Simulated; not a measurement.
The system is Li2S.

```
CELL_PARAMETERS angstrom
3.92931 0.00000 0.00000
-1.96466 3.40288 0.00000
0.00000 0.00000 7.10714
ATOMIC_POSITIONS crystal
S 0.66667 0.33333 0.75000
S 0.33333 0.66667 0.25000
Li 0.33333 0.66667 0.59213
Li 0.33333 0.66667 0.90787
Li 0.66667 0.33333 0.40787
Li 0.66667 0.33333 0.09212
```

The cell comes from a database or a generator and needn't be the stable form of this composition.

| Property | Result |
| --- | --- |
| Program | unnamed code |
| Task | single point |
| Functional | PBE |
| Potentials or basis | built-in PAW |
| Cutoff | 420 eV (not typed: the program's choice for these potentials) |
| k mesh | 8 × 8 × 4 |
| Occupations | fermi-dirac, width 0.05 eV |
| Spin | no spin polarisation |

On this cell: pressure -0.2 GPa; largest force 0.004 eV/Å; band gap on the k mesh 3.28 eV, indirect (least direct gap 3.56 eV).

The same run follows on a disturbed copy (atoms moved at random, drawn with an rms of 0.05 Å):

```
CELL_PARAMETERS angstrom
3.92931 0.00000 0.00000
-1.96466 3.40288 0.00000
0.00000 0.00000 7.10714
ATOMIC_POSITIONS crystal
S 0.66227 0.33976 0.74740
S 0.32338 0.66505 0.25205
Li 0.31492 0.65615 0.59415
Li 0.33377 0.65653 0.91031
Li 0.64922 0.32709 0.41351
Li 0.67185 0.33569 0.09137
```

Task: What does the disturbed cell give?

Result: The energy moves by +2.6 meV/atom; pressure -0.2 GPa; largest force 0.273 eV/Å; band gap on the k mesh 3.20 eV, indirect (least direct gap 3.53 eV).

Forces on the atoms (eV/Å):
```
S    0.036 -0.139  0.232
S    0.050 -0.011 -0.064
Li   0.007  0.085 -0.050
Li  -0.057  0.098 -0.023
Li   0.007  0.006 -0.226
Li  -0.042 -0.039  0.131
```

Stress tensor (GPa, compression positive):
```
 0.28 -0.01 -0.01
-0.01 -0.21 -0.05
-0.01 -0.05 -0.57
```

A k mesh can miss the band edges.

Timing: of two timed runs behind this (PBE single point; inputs of 6 atoms), the shorter needed 5.3 s of wall time and the longer 19 s, on 2 threads of Intel Xeon at 2.5 GHz (Skylake/Cascade Lake). Launch command: `dft run input.yaml --threads 2 --pin off --max-ram 5120MiB --backend cpu --events-out ev --progress --plain --runs-dir out`. The hosts were shared with other jobs. The program was a development build.
